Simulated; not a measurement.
# Te2Pd: a Pd atom hops into a vacancy

Aim: the barrier for Pd15 to jump 4.03 Å into the empty Pd site beside it, in a 2×2×2 supercell of Te2Pd with one Pd atom removed. The band relaxes its own ends first.

The COD entry's cell or inner coordinates are ideal or old and differ from later refinements, so a difference from it is no clean test against experiment.

Program: an electronic-structure code. Level of theory: DFT PBE, plane waves, PAW, scalar-relativistic, no spin polarisation. These are calculated values, not measurements.

## 1. The structure to begin with

The cell holds 23 atoms (Pd7Te16): a = 8.077 Å, b = 8.077 Å, c = 10.262 Å, α = 90.00°, β = 90.00°, γ = 60.00°.

The empty site lies at (0.02, -0.02, 5.11) Å, and Pd15 starts at (2.00, 3.49, 5.14) Å. All atoms were shaken by about 0.02 Å to break the symmetry.

Its coordinates follow in the input file.

## 2. Relaxing the ends and the band

crystal.atoms is the first end and neb.final_atoms the second, which differs in Pd15 alone.

Input file input.yaml:

```yaml
crystal:
  lattice:
    - [4.03828217, 6.9945099, 0.0]
    - [-4.038282, 6.9945098, 0.0]
    - [0.0, 0.0, 10.26213]
  atoms:
    - { symbol: Pd, position: [-0.00031212, -0.00221161, 0.00219795] }
    - { symbol: Te, position: [0.16880667, 0.16621497, 0.12716941] }
    - { symbol: Te, position: [0.33492699, 0.33034085, 0.37256044] }
    - { symbol: Te, position: [0.165921, 0.16411249, 0.62102602] }
    - { symbol: Te, position: [0.33419373, 0.3288949, 0.87772339] }
    - { symbol: Pd, position: [0.00151707, 0.49430144, -0.00240466] }
    - { symbol: Te, position: [0.16162651, 0.67086536, 0.12776297] }
    - { symbol: Te, position: [0.33750179, 0.8330512, 0.3736588] }
    - { symbol: Pd, position: [-0.00205757, 0.50450695, 0.50278053] }
    - { symbol: Te, position: [0.16864588, 0.66831418, 0.6195006] }
    - { symbol: Te, position: [0.33287636, 0.83473643, 0.87644949] }
    - { symbol: Pd, position: [0.50148908, 0.00341993, 0.00342839] }
    - { symbol: Te, position: [0.66344946, 0.16883053, 0.1248198] }
    - { symbol: Te, position: [0.83260208, 0.3348414, 0.37518988] }
    - { symbol: Pd, position: [0.49686601, 0.00166446, 0.50130271] }
    - { symbol: Te, position: [0.67093363, 0.16562862, 0.6242726] }
    - { symbol: Te, position: [0.83101385, 0.33377282, 0.87182983] }
    - { symbol: Pd, position: [0.50389956, 0.49536222, 0.00070421] }
    - { symbol: Te, position: [0.66673481, 0.67016673, 0.12808589] }
    - { symbol: Te, position: [0.83343826, 0.83249947, 0.37579912] }
    - { symbol: Pd, position: [0.50099923, 0.49987054, 0.49804119] }
    - { symbol: Te, position: [0.6655424, 0.66813617, 0.62435579] }
    - { symbol: Te, position: [0.83093142, 0.83356461, 0.87383028] }
kpoints:
  mp_grid: { grid: [2, 2, 2] }
magnetization:
  spin_polarized: false
scf:
  occupations: { method: fermi_dirac, width: 0.1 }
hamiltonian:
  pseudopotentials: { kind: paw }
  xc: pbe
basis:
  ecutwfc: 420
neb:
  images: 3
  relax_end_points: true
  climbing: true
  f_tol: 0.1
  max_iterations: 40
  order_check: false
  final_atoms:
    - { symbol: Pd, position: [-0.00031212, -0.00221161, 0.00219795] }
    - { symbol: Te, position: [0.16880667, 0.16621497, 0.12716941] }
    - { symbol: Te, position: [0.33492699, 0.33034085, 0.37256044] }
    - { symbol: Te, position: [0.165921, 0.16411249, 0.62102602] }
    - { symbol: Te, position: [0.33419373, 0.3288949, 0.87772339] }
    - { symbol: Pd, position: [0.00151707, 0.49430144, -0.00240466] }
    - { symbol: Te, position: [0.16162651, 0.67086536, 0.12776297] }
    - { symbol: Te, position: [0.33750179, 0.8330512, 0.3736588] }
    - { symbol: Pd, position: [-0.00205757, 0.50450695, 0.50278053] }
    - { symbol: Te, position: [0.16864588, 0.66831418, 0.6195006] }
    - { symbol: Te, position: [0.33287636, 0.83473643, 0.87644949] }
    - { symbol: Pd, position: [0.50148908, 0.00341993, 0.00342839] }
    - { symbol: Te, position: [0.66344946, 0.16883053, 0.1248198] }
    - { symbol: Te, position: [0.83260208, 0.3348414, 0.37518988] }
    - { symbol: Pd, position: [0.00085526, -0.00320196, 0.4975738] }
    - { symbol: Te, position: [0.67093363, 0.16562862, 0.6242726] }
    - { symbol: Te, position: [0.83101385, 0.33377282, 0.87182983] }
    - { symbol: Pd, position: [0.50389956, 0.49536222, 0.00070421] }
    - { symbol: Te, position: [0.66673481, 0.67016673, 0.12808589] }
    - { symbol: Te, position: [0.83343826, 0.83249947, 0.37579912] }
    - { symbol: Pd, position: [0.50099923, 0.49987054, 0.49804119] }
    - { symbol: Te, position: [0.6655424, 0.66813617, 0.62435579] }
    - { symbol: Te, position: [0.83093142, 0.83356461, 0.87383028] }
```

The run is started by

```bash
$ dft run input.yaml --threads 4 --pin off --max-ram 8192MiB --backend cpu --events-out ev --progress --plain --runs-dir out
```

What it wrote (excerpt; [...] marks lines left out):

```text
Warning: neb: disabling space-group detection — the band's intermediate images generally break the endpoint symmetry, so no spatial operation reduces the k-mesh or symmetrises the density, except that a semilocal band can use its path's symmetry ahead of convergence; time reversal is [...]
Warning: RAYON_NUM_THREADS=4 ignored (pool sized by the plan → 4); use --threads N
[...]
Pseudopotentials: kind: paw
Pseudopotential: Pd, paw, valence charge 18, recommended cutoff 420 eV (normal), Pd.paw
Pseudopotential: Te, paw, valence charge 16, recommended cutoff 420 eV (normal), Te.paw
Functional definition: PBE
[...]
parallel-image band execution: 3 concurrent image workers
NEB image 0
Crystal: 23 atoms, lattice volume = 579.724 Å³
Basis set: ecut = 420 eV, 11333 PW (Γ), exchange–correlation on 108×108×144 points (8 copies of the dense FFT grid, shifted against one another)
Bands: 230, of which v1, the nominal top of the filled ones, is band 191 counted from 1 (190 counted from 0)
Symmetry: 1 space group operations
k-points: 8
[...]
SCF iter   1: F=—  HF=-160494.665402 eV  |F-HF|=—  |Δ(HF+E_count)|=         —  Δρ=2.98e-3  dr2=8.95e-2  ethr=1.77e-3  ⟨swp⟩=5.9  Hψ=6815  notcnv=0  defer=121
[...]
NSCF: frozen V_eff on 8 k-points
NEB image 4
[...]
NSCF: frozen V_eff on 8 k-points
NEB end point (image 0): max|allowed force component| = 1.587e0 eV/Å (the criterion of neb.relax_end_points is 2.000e-2)
NEB end point (image 4): max|allowed force component| = 1.257e0 eV/Å (the criterion of neb.relax_end_points is 2.000e-2)
NEB image 0, for its relaxation
[...]
NEB image 0, for its relaxation
[...]
NEB image 0, for its relaxation
[...]
NEB image 0, for its relaxation
[...]
NEB image 0, for its relaxation
[...]
SCF iter   6: F=—  HF=-160495.483607 eV  |F-HF|=—  |Δ(HF+E_count)|=   1.05e-6  Δρ=8.06e-6  dr2=3.27e-7  ethr=2.04e-9  ⟨swp⟩=2.0  Hψ=3021  notcnv=0  defer=145
```

## 3. More of the same log

The log, continued (excerpt; [...] marks lines left out):

```text
SCF iter   7: F=-160495.483607 eV  HF=-160495.483607 eV  |F-HF|=1.33e-8  |Δ(HF+E_count)|=   1.89e-7  Δρ=2.74e-6  dr2=5.13e-8  ethr=2.62e-11  ⟨swp⟩=5.0  Hψ=5856  notcnv=0
[...]
NEB image 0, for its relaxation
[...]
NEB image 0, for its relaxation
[...]
NEB image 0, for its relaxation
[...]
NEB image 0, for its relaxation
[...]
NEB image 0
[...]
NSCF: frozen V_eff on 8 k-points
NEB end point (image 0): relaxed in 65 SCF iterations, 0.844591 eV lower, largest move of an atom 0.337 Å; not tested for a saddle point
NEB image 4, for its relaxation
[...]
NEB image 4, for its relaxation
[...]
NEB image 4, for its relaxation
[...]
NEB image 4, for its relaxation
[...]
NEB image 4, for its relaxation
[...]
NEB image 4
[...]
SCF iter   3: F=-160495.493330 eV  HF=-160495.493330 eV  |F-HF|=6.40e-10  |Δ(HF+E_count)|=   3.61e-9  Δρ=3.90e-7  dr2=1.34e-9  ethr=3.85e-12  ⟨swp⟩=2.0  Hψ=5666  notcnv=0
[...]
NSCF: frozen V_eff on 8 k-points
```

## 4. More of the same log

Output, continued (excerpt; [...] marks lines left out):

```text
NEB end point (image 4): relaxed in 34 SCF iterations, 0.813846 eV lower, largest move of an atom 0.292 Å; not tested for a saddle point
NEB image 1
SCF iter   1: F=—  HF=-160489.866251 eV  |F-HF|=—  |Δ(HF+E_count)|=         —  Δρ=3.07e-3  dr2=8.94e-2  ethr=1.77e-3  ⟨swp⟩=6.0  Hψ=6870  notcnv=0  defer=100
[...]
NEB image 2
[...]
NEB image 3
[...]
SCF iter   8: F=-160489.909323 eV  HF=-160489.909323 eV  |F-HF|=1.57e-8  |Δ(HF+E_count)|=   2.24e-9  Δρ=1.52e-6  dr2=2.47e-8  ethr=2.62e-11  ⟨swp⟩=4.0  Hψ=5607  notcnv=0
[...]
NEB iter   1: max|band force component| = 2.680e1 eV/Å  barrier→ = 17.1949 eV  barrier← = 17.1768 eV  Δτ_max = 0.2000 Å  (49 SCF iters)
[...]
NEB iter   8: max|band force component| = 9.360e-1 eV/Å  barrier→ = 2.0660 eV  barrier← = 2.0478 eV  Δτ_max = 0.0502 Å  (22 SCF iters)
[...]
NEB iter  15: max|band force component| = 4.109e-1 eV/Å  barrier→ = 1.8376 eV  barrier← = 1.8195 eV  CI = image 2  Δτ_max = 0.1972 Å  (24 SCF iters)
[...]
WARN: NEB: the barrier is in doubt: the path turns back at the climbing image. Check it with more images (neb.images), a lower neb.f_tol or relaxed end points
[...]
    - { symbol: Pd, position: [0.5004263039836431, -0.001687109515718349, -0.002930237137068527] }
    - { symbol: Te, position: [0.6633488185304027, 0.16878087532839742, 0.1296759894707521] }
    - { symbol: Te, position: [0.8172818408691104, 0.3484820556171232, 0.35020709928473753] }
    - { symbol: Pd, position: [0.2180864916602437, -0.10340994023896169, 0.590353161242474] }
    - { symbol: Te, position: [0.7824854949304137, 0.11830265738174472, 0.578547753444627] }
    - { symbol: Te, position: [0.815993169756176, 0.3527256134458482, 0.852453161635846] }
    - { symbol: Pd, position: [0.4945268114370441, 0.5122035770473241, 0.005345880760530979] }
    - { symbol: Te, position: [0.6824852426423731, 0.6605549237054645, 0.1348187233702267] }
    - { symbol: Te, position: [0.7425102826320116, 0.8733502260740337, 0.3860910204000597] }
    - { symbol: Pd, position: [0.49660371788957736, 0.4913382119137714, 0.4915434408298951] }
    - { symbol: Te, position: [0.6512348644997953, 0.6604364113211073, 0.6374120009344854] }
    - { symbol: Te, position: [0.8309118303841936, 0.8399949580509176, 0.8619721191786627] }
```

Run time: 29 min. Hardware: 4 threads of Intel Xeon Platinum 8488C (Sapphire Rapids), shared host; peak memory 4.7 GiB.

## 5. Images and barrier

The 3 inner images lie between the fixed ends 0 and 4. Energy is taken from image 0, and the path length is the program's own coordinate along the band.

| image | path (Å) | energy (eV) | Te4–Te5 (Å) | Te5–Te16 (Å) | Te8–Te19 (Å) | Te19–Te20 (Å) | Pd15 x y z (Å) | band force (eV/Å) |
| --- | --- | --- | --- | --- | --- | --- | --- | --- |
| 0 | 0.000 | 0.0000 | 3.07 | 3.07 | 3.07 | 3.07 | 2.02 3.50 5.13 | - |
| 1 | 1.510 | 1.5478 | 3.27 | 3.43 | 3.18 | 3.46 | 1.91 2.63 5.67 | 0.062 |
| 2 | 3.021 | 1.6719 | 3.12 | 3.58 | 3.21 | 3.42 | 1.84 1.30 6.25 | 0.053 |
| 3* | 4.537 | 1.8443 | 3.07 | 4.33 | 3.26 | 3.27 | 1.30 0.80 6.06 | 0.050 |
| 4 | 6.856 | 0.0182 | 3.38 | 3.38 | 3.38 | 3.38 | 0.00 0.00 5.13 | - |

The star marks the climbing image.

image, energy (eV) and a bar:
```
        0      0.000 
        1      1.548 #########################
        2      1.672 ###########################
        3      1.844 ##############################
        4      0.018
```

The top of the band by iteration:

```
iteration  highest image above image 0 (eV)  largest band force (eV/Å)
        1                           17.1950                     26.801
        4                            2.8624                      2.712
        7                            2.0587                      0.702
       10                            1.9198                      0.608
       13                            1.8579                      0.422
       16                            1.7807                      0.386
       19                            1.8386                      0.443
       22                            1.9181                      0.659
       25                            1.9266                      0.369
       28                            1.8573                      0.225
       29                            1.8443                      0.062
```

Positions of all images (Å):

```xyz
23
Lattice="4.038 6.995 0.000 -4.038 6.995 0.000 0.000 0.000 10.262" Properties=species:S:1:pos:R:3 pbc="T T T" image=0 dE=0.0000
Pd    0.000    0.001   -0.001
Te   -0.043    2.351    1.347
Te   -0.008    4.669    3.757
Te   -0.013    2.416    6.534
Te    0.103    4.603    8.683
Pd   -2.019    3.498    0.000
Te   -1.981    5.807    1.328
Te   -1.940    8.191    3.729
Pd   -2.018    3.498    5.131
Te   -2.206    5.938    6.350
Te   -1.981    8.133    8.915
Pd    2.020    3.498    0.000
Te    1.981    5.858    1.347
Te    2.206    8.053    3.912
Pd    2.020    3.498    5.131
Te    1.939    5.799    6.534
Te    1.981    8.183    8.933
Pd    0.000    6.995   -0.001
Te   -0.103    9.386    1.580
Te    0.014   11.573    3.728
Pd    0.000    6.996    5.132
Te    0.009    9.323    6.506
Te    0.043   11.639    8.915
23
Lattice="4.038 6.995 0.000 -4.038 6.995 0.000 0.000 0.000 10.262" Properties=species:S:1:pos:R:3 pbc="T T T" image=1 dE=1.5478
Pd   -0.005    0.010   -0.007
Te    0.006    2.365    1.307
Te   -0.068    4.661    3.641
Te   -0.389    2.276    6.634
Te   -0.077    4.771    8.723
Pd   -2.034    3.498   -0.057
Te   -2.014    5.702    1.449
Te   -1.991    8.054    3.634
Pd   -2.081    3.613    5.081
Te   -1.885    5.840    6.555
Te   -2.043    8.211    8.937
Pd    2.003    3.552   -0.025
Te    1.988    5.861    1.322
Te    1.933    8.301    3.649
Pd    1.915    2.634    5.668
Te    2.105    5.422    6.162
Te    1.944    8.157    8.898
Pd   -0.070    7.026    0.041
Te    0.013    9.338    1.528
Te   -0.039   11.909    3.850
Pd    0.080    6.947    5.045
Te    0.246    9.195    6.571
Te   -0.029   11.687    8.874
23
Lattice="4.038 6.995 0.000 -4.038 6.995 0.000 0.000 0.000 10.262" Properties=species:S:1:pos:R:3 pbc="T T T" image=2 dE=1.6719
Pd   -0.043   -0.002   -0.017
Te   -0.062    2.366    1.300
Te   -0.078    4.682    3.610
Te   -0.359    2.490    6.642
Te   -0.036    4.756    8.762
Pd   -2.049    3.502   -0.117
Te   -2.037    5.709    1.447
Te   -2.027    8.157    3.607
Pd   -2.113    3.576    4.979
Te   -1.906    5.700    6.560
Te   -2.078    8.202    8.987
Pd    1.987    3.542   -0.010
Te    1.963    5.867    1.328
Te    1.922    8.255    3.601
Pd    1.836    1.305    6.246
Te    2.126    5.622    6.041
Te    1.931    8.152    8.790
Pd   -0.076    7.039    0.028
Te    0.048    9.379    1.482
Te   -0.102   11.889    3.799
Pd    0.037    6.976    5.010
Te    0.191    9.308    6.548
Te   -0.066   11.682    8.848
23
Lattice="4.038 6.995 0.000 -4.038 6.995 0.000 0.000 0.000 10.262" Properties=species:S:1:pos:R:3 pbc="T T T" image=3 dE=1.8443
Pd   -0.075   -0.007   -0.038
Te   -0.009    2.315    1.314
Te   -0.207    4.627    3.647
Te   -0.202    2.764    6.613
Te   -0.001    4.737    8.954
Pd   -2.027    3.529   -0.058
Te   -2.044    5.829    1.538
Te   -2.010    8.166    3.549
Pd   -2.243    3.422    5.007
Te   -1.747    5.511    6.572
Te   -2.125    8.137    8.896
Pd    2.028    3.488   -0.030
Te    1.997    5.820    1.331
Te    1.893    8.154    3.594
Pd    1.298    0.802    6.058
Te    2.682    6.301    5.937
Te    1.871    8.175    8.748
Pd   -0.071    7.042    0.055
Te    0.089    9.394    1.384
Te   -0.528   11.302    3.962
Pd    0.021    6.910    5.044
Te   -0.037    9.174    6.541
Te   -0.037   11.687    8.846
23
Lattice="4.038 6.995 0.000 -4.038 6.995 0.000 0.000 0.000 10.262" Properties=species:S:1:pos:R:3 pbc="T T T" image=4 dE=0.0182
Pd    0.002    0.001    0.000
Te   -0.028    2.323    1.339
Te    0.019    4.652    3.781
Te   -0.021    2.321    6.501
Te   -0.029    4.681    8.926
Pd   -2.017    3.499    0.000
Te   -2.034    5.844    1.601
Te   -2.016    8.129    3.751
Pd   -2.019    3.496    5.128
Te   -2.016    5.826    6.506
Te   -2.011    8.131    8.922
Pd    2.021    3.499    0.000
Te    2.015    5.860    1.340
Te    2.017    8.162    3.749
Pd    0.001    0.000    5.128
Te    2.019    5.862    6.506
Te    2.039    8.147    8.659
Pd    0.003    6.996   -0.001
Te    0.033    9.310    1.335
Te    0.023   11.669    3.754
Pd    0.001    6.994    5.128
Te   -0.016    9.335    6.477
Te    0.033   11.668    8.923
```

## 6. Results

```
                    quantity                                                                   value
      relaxation of the ends  0.845 eV lower, moves up to 0.34 Å; 0.814 eV lower, moves up to 0.29 Å
            barrier forwards                                                                 1.84 eV
           barrier backwards                                                                 1.83 eV
second end relative to first                                                               +0.018 eV
               highest image                                                   3 of 0 to 4, climbing
             band iterations                                                                      29
```

The top lies 1.84 eV above the first end, or 71 kT at room temperature. The ends differ by 18 meV, though the hop joins like sites: the cell's shape or uneven relaxation parts them, and the barriers carry that doubt. The input switches the test of curvatures off, so the top was not shown to be a first-order saddle. A notice in the log puts the barrier in doubt: the highest image may not be the path's top. The top still moved by 13 meV in the last iteration, which bounds the digits to trust. In 23 atoms the vacancy feels its images, and neither cell size nor mesh was tested. The k-mesh is coarse for this cell.
